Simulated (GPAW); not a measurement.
# Si (Fd-3m) in GPAW: notebook

The runs below take Si through relaxation of cell and atoms, relaxation of the atoms, with RPBE, revPBE, BLYP, r2SCAN, PBE.

Everything below comes from runs of GPAW 26.7.0. Logs are shortened: lines on timing, memory, paths and dates and some standing lists are left out, and cuts for length are marked. The log counts tension as positive stress, the text compression.

## 1. The structure

Symmetry: Fd-3m, No. 227, cubic system. Conventional cell: a = 5.444 Å, b = 5.444 Å, c = 5.444 Å, α = 90.00°, β = 90.00°, γ = 90.00°. Si (site symmetry -43m) has 4 Si at 2.36 Å as nearest neighbours.

## 2. Relaxation of cell and atoms, RPBE

run.py reads:

```python
from ase import Atoms
from ase.filters import FrechetCellFilter
from ase.io import write
from ase.optimize import BFGS
from gpaw import GPAW, PW

atoms = Atoms(['Si', 'Si'],
              cell=[[0.0, 2.7218511865, 2.7218511865],
                    [2.7218511865, 0.0, 2.7218511865],
                    [2.7218511865, 2.7218511865, 0.0]],
              scaled_positions=[[0.5, 0.5, 0.5],
                                [0.75, 0.75, 0.75]],
              pbc=True)

calc = GPAW(mode=PW(600),
            xc='RPBE',
            kpts={'size': (8, 8, 8), 'gamma': True},
            occupations={'name': 'fermi-dirac', 'width': 0.05},
            nbands=11,
            convergence={'density': 1e-05, 'forces': 0.0001},
            maxiter=150,
            txt='gpaw.txt')
atoms.calc = calc
opt = BFGS(FrechetCellFilter(atoms), trajectory='relax.traj', logfile='-')
done = opt.run(fmax=0.02, steps=60)
calc.write('gs.gpw')
write('result.traj', atoms)
print('Converged:', done)
print('Cell:', atoms.cell.cellpar().round(4))
print('Volume:', round(atoms.get_volume(), 4))
print(atoms.get_scaled_positions().round(5))
```

Potentials or basis: the program's PAW data sets (release 1.2.1) made for this functional, pw.

Started as:

```console
OMP_NUM_THREADS=1 python run.py
```

gpaw.txt:

```text
__  _  _
 | _ |_)|_||  |
 |__||  | ||/\| - 26.7.0

Input parameters:
  mode=PW(ecut=600.0),
  convergence={'density': 1e-05, 'forces': 0.0001},
  kpts=MonkhorstPack(size=(8, 8, 8), gamma=True),
  maxiter=150,
  nbands=11,
  occupations=Occupations(name='fermi-dirac', width=0.05),
  xc=XC(name='RPBE')

Diagonalizing LCAO Hamiltonian
Converting LCAO to pw mode

           Si

       Si

Atoms  # Å, Bohr magnetons
|   | symbol |        x |        y |        z |    initial magnetic moments |
|---|--------|----------|----------|----------|-----------------------------|
| 0 |     Si | 2.721851 | 2.721851 | 2.721851 | ( 0.0000,  0.0000,  0.0000) |
| 1 |     Si | 4.082777 | 4.082777 | 4.082777 | ( 0.0000,  0.0000,  0.0000) |

Unit cell  # Å
| periodic |        x |        y |        z |  lengths |    angles |
|----------|----------|----------|----------|----------|-----------|
|      yes | 0.000000 | 2.721851 | 2.721851 | 3.849279 | 60.000000 |
|      yes | 2.721851 | 0.000000 | 2.721851 | 3.849279 | 60.000000 |
|      yes | 2.721851 | 2.721851 | 0.000000 | 3.849279 | 60.000000 |

Number of symmetries: 24
Symmetry operations  # r_c * U_cc + t_c -> r_c
|    | kind |            matrix            |
|----|------|------------------------------|
|  0 |  E   |  1, 0, 0,  0, 1, 0,  0, 0, 1 |
|  1 |  σ   |  1, 0, 0,  0, 0, 1,  0, 1, 0 |
|  2 |  σ   |  1, 0,-1,  0, 1,-1,  0, 0,-1 |
|  3 |  C3  |  1, 0,-1,  0, 0,-1,  0, 1,-1 |
|  4 |  C3  |  1,-1, 0,  0,-1, 1,  0,-1, 0 |
|  5 |  σ   |  1,-1, 0,  0,-1, 0,  0,-1, 1 |
|  6 |  σ   |  0, 1, 0,  1, 0, 0,  0, 0, 1 |
|  7 |  C3  |  0, 1, 0,  0, 0, 1,  1, 0, 0 |
|  8 |  C2  |  0, 1,-1,  1, 0,-1,  0, 0,-1 |
|  9 |  S4  |  0, 1,-1,  0, 0,-1,  1, 0,-1 |
| 10 |  C3  |  0, 0, 1,  1, 0, 0,  0, 1, 0 |
| 11 |  σ   |  0, 0, 1,  0, 1, 0,  1, 0, 0 |
| 12 |  S4  |  0, 0,-1,  1, 0,-1,  0, 1,-1 |
| 13 |  C3  |  0, 0,-1,  0, 1,-1,  1, 0,-1 |
[... 119 lines left out ...]
SCF iterations
|iter     | |      energy | eigst |  dens |force |
|---------|-|-------------|-------|-------|------|
|iter:   1| |  -10.248162 | -0.09 |       |      |
|iter:   2| |  -10.242625 | -2.54 | -0.81 |      |
|iter:   3| |  -10.187426 | -2.25 | -0.84 |      |
|iter:   4| |  -10.188799 | -3.13 | -1.44 |      |
|iter:   5| |  -10.188941c| -5.00 | -2.37 |      |
|iter:   6| |  -10.188948c| -6.68 | -3.29 |      |
|iter:   7| |  -10.188948c| -7.62c| -3.75 |      |
|iter:   8| |  -10.188948c| -8.31c| -4.93 |      |
|iter:   9| |  -10.188948c| -8.63c| -5.48c|      |
|iter:  10| |  -10.188948c| -9.81c| -6.32c|-16.21c|

Converged in 10 steps
Energy contributions relative to reference atoms: (reference = -15779.478775)

Energy contributions:
  Kinetic:          15.365222
  Coulomb:         -13.503690
  Zero:             -0.026157
  External:          0.000000
  Xc:              -12.024315
  Entropy:          -0.000016
  Spinorbit:         0.000000
  ----------------------------
  Free energy:     -10.188956
  Extrapolated:    -10.188948
[... 26 lines left out ...]
Stress tensor  # eV/Ang^3
|         x |         y |         z |
|-----------|-----------|-----------|
| -0.020075 | -0.000000 |  0.000000 |
| -0.000000 | -0.020075 | -0.000000 |
|  0.000000 | -0.000000 | -0.020075 |

Forces  # eV/Ang
|        x |        y |        z |
|----------|----------|----------|
|  0.00000 | -0.00000 |  0.00000 |  # Si   0
| -0.00000 | -0.00000 | -0.00000 |  # Si   1

Interpolating wave functions to new cell

           Si

       Si

Atoms  # Å, Bohr magnetons
|   | symbol |        x |        y |        z |    initial magnetic moments |
|---|--------|----------|----------|----------|-----------------------------|
| 0 |     Si | 2.729733 | 2.729733 | 2.729733 | ( 0.0000,  0.0000,  0.0000) |
| 1 |     Si | 4.094599 | 4.094599 | 4.094599 | ( 0.0000,  0.0000,  0.0000) |

Unit cell  # Å
| periodic |        x |        y |         z |  lengths |    angles |
|----------|----------|----------|-----------|----------|-----------|
|      yes | 0.000000 | 2.729733 |  2.729733 | 3.860425 | 60.000000 |
|      yes | 2.729733 | 0.000000 |  2.729733 | 3.860425 | 60.000000 |
|      yes | 2.729733 | 2.729733 | -0.000000 | 3.860425 | 60.000000 |

Number of symmetries: 24
Symmetry operations  # r_c * U_cc + t_c -> r_c
|    | kind |            matrix            |
|----|------|------------------------------|
|  0 |  E   |  1, 0, 0,  0, 1, 0,  0, 0, 1 |
|  1 |  σ   |  1, 0, 0,  0, 0, 1,  0, 1, 0 |
|  2 |  σ   |  1, 0,-1,  0, 1,-1,  0, 0,-1 |
|  3 |  C3  |  1, 0,-1,  0, 0,-1,  0, 1,-1 |
|  4 |  C3  |  1,-1, 0,  0,-1, 1,  0,-1, 0 |
|  5 |  σ   |  1,-1, 0,  0,-1, 0,  0,-1, 1 |
|  6 |  σ   |  0, 1, 0,  1, 0, 0,  0, 0, 1 |
|  7 |  C3  |  0, 1, 0,  0, 0, 1,  1, 0, 0 |
|  8 |  C2  |  0, 1,-1,  1, 0,-1,  0, 0,-1 |
|  9 |  S4  |  0, 1,-1,  0, 0,-1,  1, 0,-1 |
| 10 |  C3  |  0, 0, 1,  1, 0, 0,  0, 1, 0 |
| 11 |  σ   |  0, 0, 1,  0, 1, 0,  1, 0, 0 |
| 12 |  S4  |  0, 0,-1,  1, 0,-1,  0, 1,-1 |
| 13 |  C3  |  0, 0,-1,  0, 1,-1,  1, 0,-1 |
[... 119 lines left out ...]
SCF iterations
|iter     | |      energy | eigst |  dens |force |
|---------|-|-------------|-------|-------|------|
|iter:   1| |  -10.195512 | -3.13 |       |      |
|iter:   2| |  -10.195462 | -6.07 | -2.32 |      |
|iter:   3| |  -10.195103c| -4.96 | -2.35 |      |
|iter:   4| |  -10.195084c| -5.83 | -3.02 |      |
|iter:   5| |  -10.195084c| -7.01 | -3.75 |      |
|iter:   6| |  -10.195084c| -8.17c| -4.77 |      |
|iter:   7| |  -10.195084c| -8.72c| -5.26c|      |
|iter:   8| |  -10.195084c|-10.10c| -6.10c|-16.06c|

Converged in 8 steps
Energy contributions relative to reference atoms: (reference = -15779.478775)

Energy contributions:
  Kinetic:          14.545577
  Coulomb:         -12.851660
  Zero:             -0.025372
  External:          0.000000
  Xc:              -11.863622
  Entropy:          -0.000014
  Spinorbit:         0.000000
  ----------------------------
  Free energy:     -10.195091
  Extrapolated:    -10.195084
[... 26 lines left out ...]
Stress tensor  # eV/Ang^3
|         x |         y |         z |
|-----------|-----------|-----------|
| -0.014836 | -0.000000 |  0.000000 |
| -0.000000 | -0.014836 |  0.000000 |
|  0.000000 |  0.000000 | -0.014836 |

Forces  # eV/Ang
|        x |        y |        z |
|----------|----------|----------|
| -0.00000 | -0.00000 | -0.00000 |  # Si   0
| -0.00000 |  0.00000 | -0.00000 |  # Si   1

Interpolating wave functions to new cell

           Si

       Si

Atoms  # Å, Bohr magnetons
|   | symbol |        x |        y |        z |    initial magnetic moments |
|---|--------|----------|----------|----------|-----------------------------|
| 0 |     Si | 2.752950 | 2.752950 | 2.752950 | ( 0.0000,  0.0000,  0.0000) |
| 1 |     Si | 4.129424 | 4.129424 | 4.129424 | ( 0.0000,  0.0000,  0.0000) |

Unit cell  # Å
| periodic |        x |         y |         z |  lengths |    angles |
|----------|----------|-----------|-----------|----------|-----------|
|      yes | 0.000000 |  2.752950 |  2.752950 | 3.893259 | 60.000000 |
|      yes | 2.752950 | -0.000000 |  2.752950 | 3.893259 | 60.000000 |
|      yes | 2.752950 |  2.752950 | -0.000000 | 3.893259 | 60.000000 |

Number of symmetries: 24
Symmetry operations  # r_c * U_cc + t_c -> r_c
|    | kind |            matrix            |
|----|------|------------------------------|
|  0 |  E   |  1, 0, 0,  0, 1, 0,  0, 0, 1 |
|  1 |  σ   |  1, 0, 0,  0, 0, 1,  0, 1, 0 |
|  2 |  σ   |  1, 0,-1,  0, 1,-1,  0, 0,-1 |
|  3 |  C3  |  1, 0,-1,  0, 0,-1,  0, 1,-1 |
|  4 |  C3  |  1,-1, 0,  0,-1, 1,  0,-1, 0 |
|  5 |  σ   |  1,-1, 0,  0,-1, 0,  0,-1, 1 |
|  6 |  σ   |  0, 1, 0,  1, 0, 0,  0, 0, 1 |
|  7 |  C3  |  0, 1, 0,  0, 0, 1,  1, 0, 0 |
|  8 |  C2  |  0, 1,-1,  1, 0,-1,  0, 0,-1 |
|  9 |  S4  |  0, 1,-1,  0, 0,-1,  1, 0,-1 |
| 10 |  C3  |  0, 0, 1,  1, 0, 0,  0, 1, 0 |
| 11 |  σ   |  0, 0, 1,  0, 1, 0,  1, 0, 0 |
| 12 |  S4  |  0, 0,-1,  1, 0,-1,  0, 1,-1 |
| 13 |  C3  |  0, 0,-1,  0, 1,-1,  1, 0,-1 |
[... 119 lines left out ...]
SCF iterations
|iter     | |      energy | eigst |  dens |force |
|---------|-|-------------|-------|-------|------|
|iter:   1| |  -10.206666 | -2.22 |       |      |
|iter:   2| |  -10.206235 | -5.11 | -1.85 |      |
|iter:   3| |  -10.203166c| -4.02 | -1.88 |      |
|iter:   4| |  -10.203003c| -4.89 | -2.55 |      |
|iter:   5| |  -10.203002c| -6.08 | -3.29 |      |
|iter:   6| |  -10.203002c| -8.30c| -4.29 |      |
|iter:   7| |  -10.203002c| -7.92c| -4.79 |      |
|iter:   8| |  -10.203002c| -9.22c| -5.63c|      |
|iter:   9| |  -10.203002c|-10.17c| -6.12c|-15.95c|

Converged in 9 steps
Energy contributions relative to reference atoms: (reference = -15779.478775)

Energy contributions:
  Kinetic:          12.224428
  Coulomb:         -11.003816
  Zero:             -0.023027
  External:          0.000000
  Xc:              -11.400583
  Entropy:          -0.000009
  Spinorbit:         0.000000
  ----------------------------
  Free energy:     -10.203007
  Extrapolated:    -10.203002
[... 26 lines left out ...]
Stress tensor  # eV/Ang^3
|         x |         y |         z |
|-----------|-----------|-----------|
| -0.000552 |  0.000000 | -0.000000 |
|  0.000000 | -0.000552 |  0.000000 |
| -0.000000 |  0.000000 | -0.000552 |

Forces  # eV/Ang
|        x |        y |       z |
|----------|----------|---------|
| -0.00000 |  0.00000 | 0.00000 |  # Si   0
| -0.00000 | -0.00000 | 0.00000 |  # Si   1

# Writing to gs.gpw (mode='')
```

Run time: 26 s. Hardware: 1 thread of Arm Neoverse V1, shared host; peak memory 0.16 GiB.

Results:

- Free energy: -10.2030 eV
- Relaxed volume: 20.86 Å³/atom
- Relaxed cell: a = 3.893 Å, b = 3.893 Å, c = 3.893 Å, α = 60.00°, β = 60.00°, γ = 60.00°
- Space group after relaxing (to 0.05 Å): Fd-3m (No. 227)
- Energy gained by relaxing: 7.0 meV/atom
- Ionic steps: 3
- Pressure after relaxing: 0.1 GPa
- Band gap on the k mesh: 0.74 eV, indirect (least direct gap 2.55 eV)

The path:
| step | energy change (eV) | largest force (eV/Å) | pressure (GPa) | volume (Å³) |
| --- | --- | --- | --- | --- |
| 1 | 0.0000 | 0.0000 | 3.22 | 40.33 |
| 2 | -0.0061 | 0.0000 | 2.38 | 40.68 |
| 3 | -0.0141 | 0.0000 | 0.09 | 41.73 |

Final structure:
```xyz
2
Lattice="0.0000 2.7529 2.7529 2.7529 0.0000 2.7529 2.7529 2.7529 0.0000" Properties=species:S:1:pos:R:3 pbc="T T T"
Si    2.7529    2.7529    2.7529
Si    4.1294    4.1294    4.1294
```

Caveat: the real-space grid changes only in steps as the cell moves. A k mesh can miss the band edges.

## 3. Relaxation of cell and atoms, revPBE

run.py reads:

```python
from ase.filters import FrechetCellFilter
from ase.io import read, write
from ase.optimize import BFGS
from gpaw import GPAW, PW

atoms = read('POSCAR')

calc = GPAW(mode=PW(600),
            xc='revPBE',
            kpts={'size': (8, 8, 8), 'gamma': True},
            occupations={'name': 'fermi-dirac', 'width': 0.05},
            nbands=11,
            convergence={'density': 1e-05, 'forces': 0.0001},
            maxiter=150,
            txt='gpaw.txt')
atoms.calc = calc
opt = BFGS(FrechetCellFilter(atoms), trajectory='relax.traj', logfile='-')
done = opt.run(fmax=0.02, steps=60)
calc.write('gs.gpw')
write('result.traj', atoms)
print('Converged:', done)
print('Cell:', atoms.cell.cellpar().round(4))
print('Volume:', round(atoms.get_volume(), 4))
print(atoms.get_scaled_positions().round(5))
```

POSCAR reads:

```
Si
1.0
    0.0000000000      2.7218511865      2.7218511865
    2.7218511865      0.0000000000      2.7218511865
    2.7218511865      2.7218511865      0.0000000000
Si
2
Direct
    0.5000000000      0.5000000000      0.5000000000
    0.7500000000      0.7500000000      0.7500000000
```

Potentials or basis: the program's PAW data sets (release 1.2.1) made for this functional, pw.

Started as:

```console
OMP_NUM_THREADS=1 python run.py
```

Run time: 25 s. Hardware: 1 thread of Arm Neoverse V1, shared host; peak memory 0.16 GiB.

The run converged. Its results:

- Free energy: -10.2796 eV
- Relaxed volume: 20.77 Å³/atom
- Relaxed cell: a = 3.888 Å, b = 3.888 Å, c = 3.888 Å, α = 60.00°, β = 60.00°, γ = 60.00°
- Space group after relaxing (to 0.05 Å): Fd-3m (No. 227)
- Energy gained by relaxing: 5.3 meV/atom
- Ionic steps: 3
- Pressure after relaxing: 0.1 GPa
- Band gap on the k mesh: 0.72 eV, indirect (least direct gap 2.55 eV)

The path:
```csv
step,energy change (eV),largest force (eV/Å),pressure (GPa),volume (Å³)
1,0.0000,0.0000,2.80,40.33
2,-0.0047,0.0000,2.07,40.64
3,-0.0107,0.0000,0.07,41.55
```

Final structure:
```cif
data_structure
_symmetry_space_group_name_H-M 'P 1'
_symmetry_Int_Tables_number 1
_cell_length_a 3.8876
_cell_length_b 3.8876
_cell_length_c 3.8876
_cell_angle_alpha 60.000
_cell_angle_beta 60.000
_cell_angle_gamma 60.000
_cell_volume 41.55
loop_
_atom_site_label
_atom_site_type_symbol
_atom_site_fract_x
_atom_site_fract_y
_atom_site_fract_z
_atom_site_occupancy
Si1 Si 0.50000 0.50000 0.50000 1
Si2 Si 0.75000 0.75000 0.75000 1
```

Levels at points of the mesh, in eV from the valence-band top:
```csv
k point,band 1,band 2,band 3,band 4,band 5,band 6,band 7
"(0.00, 0.00, 0.00)",-11.70,0.00,0.00,0.00,2.55,2.55,2.55
"(0.50, 0.50, 0.00)",-7.69,-7.69,-2.76,-2.76,0.82,0.82,9.83
"(0.50, 0.50, 0.50)",-9.46,-6.79,-1.17,-1.17,1.46,3.36,3.36
```

Caveat: the real-space grid changes only in steps as the cell moves. A k mesh can miss the band edges.

## 4. Relaxation of cell and atoms, BLYP

Edit run.py of step 3 so:

```diff
@@ -3,3 +3,5 @@
 from ase.optimize import BFGS
-from gpaw import GPAW, PW
+from gpaw import GPAW, PW, setup_paths
+
+setup_paths.insert(0, '.')
 
@@ -8,3 +10,3 @@
 calc = GPAW(mode=PW(600),
-            xc='revPBE',
+            xc='BLYP',
             kpts={'size': (8, 8, 8), 'gamma': True},
@@ -13,2 +15,3 @@
             convergence={'density': 1e-05, 'forces': 0.0001},
+            eigensolver='davidson',
             maxiter=150,
```

POSCAR is that of step 3.

Potentials or basis: PAW data sets generated in the run's folder for this functional, pw.

Started as:

```console
gpaw-setup -f BLYP Si
OMP_NUM_THREADS=1 python run.py
```

Run time: 32 s. Hardware: 1 thread of Arm Neoverse V1, shared host; peak memory 0.17 GiB.

Results (log left out):

- Free energy: -9.2909 eV
- Relaxed volume: 21.19 Å³/atom
- Relaxed cell: a = 3.914 Å, b = 3.914 Å, c = 3.914 Å, α = 60.00°, β = 60.00°, γ = 60.00°
- Space group after relaxing (to 0.05 Å): Fd-3m (No. 227)
- Energy gained by relaxing: 13.5 meV/atom
- Ionic steps: 4
- Pressure after relaxing: 0.0 GPa
- Band gap on the k mesh: 0.91 eV, indirect (least direct gap 2.54 eV)

Step by step:
```csv
step,energy change (eV),largest force (eV/Å),pressure (GPa),volume (Å³)
1,0.0000,0.0000,4.38,40.33
2,-0.0114,0.0000,3.25,40.81
3,-0.0269,0.0000,0.18,42.29
4,-0.0269,0.0000,0.01,42.38
```

Final structure:
```yaml
crystal:
  lattice:
    - [0.00000, 2.76730, 2.76730]
    - [2.76730, 0.00000, 2.76730]
    - [2.76730, 2.76730, 0.00000]
  atoms:
    - { symbol: Si, position: [0.50000, 0.50000, 0.50000] }
    - { symbol: Si, position: [0.75000, 0.75000, 0.75000] }
```

Levels at points of the mesh, in eV from the valence-band top:
| k point | band 2 | band 3 | band 4 | band 5 | band 6 | band 7 |
| --- | --- | --- | --- | --- | --- | --- |
| (0.00, 0.00, 0.00) | 0.00 | 0.00 | 0.00 | 2.67 | 2.67 | 2.67 |
| (0.50, 0.50, 0.00) | -7.61 | -2.63 | -2.63 | 1.04 | 1.04 | 9.67 |
| (0.50, 0.50, 0.50) | -6.61 | -1.12 | -1.12 | 1.42 | 3.52 | 3.52 |

Caveat: the real-space grid changes only in steps as the cell moves. BLYP gaps usually lie below the measured ones, often by a third to a half.

## 5. Relaxation of cell and atoms, r2SCAN

Edit run.py of step 4 so:

```diff
@@ -3,10 +3,8 @@
 from ase.optimize import BFGS
-from gpaw import GPAW, PW, setup_paths
+from gpaw import GPAW, PW
 
-setup_paths.insert(0, '.')
-
-atoms = read('POSCAR')
+atoms = read('Si.xyz')
 
 calc = GPAW(mode=PW(600),
-            xc='BLYP',
+            xc='MGGA_X_R2SCAN+MGGA_C_R2SCAN',
             kpts={'size': (8, 8, 8), 'gamma': True},
@@ -15,3 +13,2 @@
             convergence={'density': 1e-05, 'forces': 0.0001},
-            eigensolver='davidson',
             maxiter=150,
```

Si.xyz reads:

```xyz
2
Lattice="0.0000000000 2.7218511865 2.7218511865 2.7218511865 0.0000000000 2.7218511865 2.7218511865 2.7218511865 0.0000000000" Properties=species:S:1:pos:R:3 pbc="T T T"
Si     2.7218511865      2.7218511865      2.7218511865
Si     4.0827767798      4.0827767798      4.0827767798
```

Potentials or basis: GPAW PAW data sets (gpaw-data 1.2.1), pw.

Started as:

```console
OMP_NUM_THREADS=1 python run.py
```

Wall time 1.9 min (1 thread of Arm Neoverse V1, shared host); peak memory 0.24 GiB.

It converged, with:

| Quantity | Value |
| --- | --- |
| Free energy | -17.2959 eV |
| Relaxed volume | 20.23 Å³/atom |
| Relaxed cell | a = 3.853 Å, b = 3.853 Å, c = 3.853 Å, α = 60.00°, β = 60.00°, γ = 60.00° |
| Space group after relaxing (to 0.05 Å) | Fd-3m (No. 227) |
| Energy gained by relaxing | 0.1 meV/atom |
| Ionic steps | 3 |
| Pressure after relaxing | 0.0 GPa |
| Band gap on the k mesh | 0.82 eV, indirect (least direct gap 2.74 eV) |

The path:
```
step  energy change (eV)  largest force (eV/Å)  pressure (GPa)  volume (Å³)
   1              0.0000                0.0000            0.31        40.33
   2             -0.0001                0.0000            0.23        40.36
   3             -0.0001                0.0000            0.00        40.46
```

Final structure:
```
Si
1.0
     0.00000    2.72477    2.72477
     2.72477    0.00000    2.72477
     2.72477    2.72477    0.00000
Si
2
Direct
  0.50000 0.50000 0.50000
  0.75000 0.75000 0.75000
```

Levels at points of the mesh, in eV from the valence-band top:
| k point | band 1 | band 2 | band 3 | band 4 | band 5 | band 6 | band 7 |
| --- | --- | --- | --- | --- | --- | --- | --- |
| (0.00, 0.00, 0.00) | -12.47 | 0.00 | 0.00 | 0.00 | 2.74 | 2.74 | 2.74 |
| (0.50, 0.50, 0.00) | -8.14 | -8.14 | -2.99 | -2.99 | 0.93 | 0.93 | 10.78 |
| (0.50, 0.50, 0.50) | -10.04 | -7.23 | -1.27 | -1.27 | 1.83 | 3.58 | 3.58 |

Caveat: the real-space grid changes only in steps as the cell moves; the PAW data sets were made with another functional, which shifts forces and pressure a little.

(Continued in part 2 of 2.)
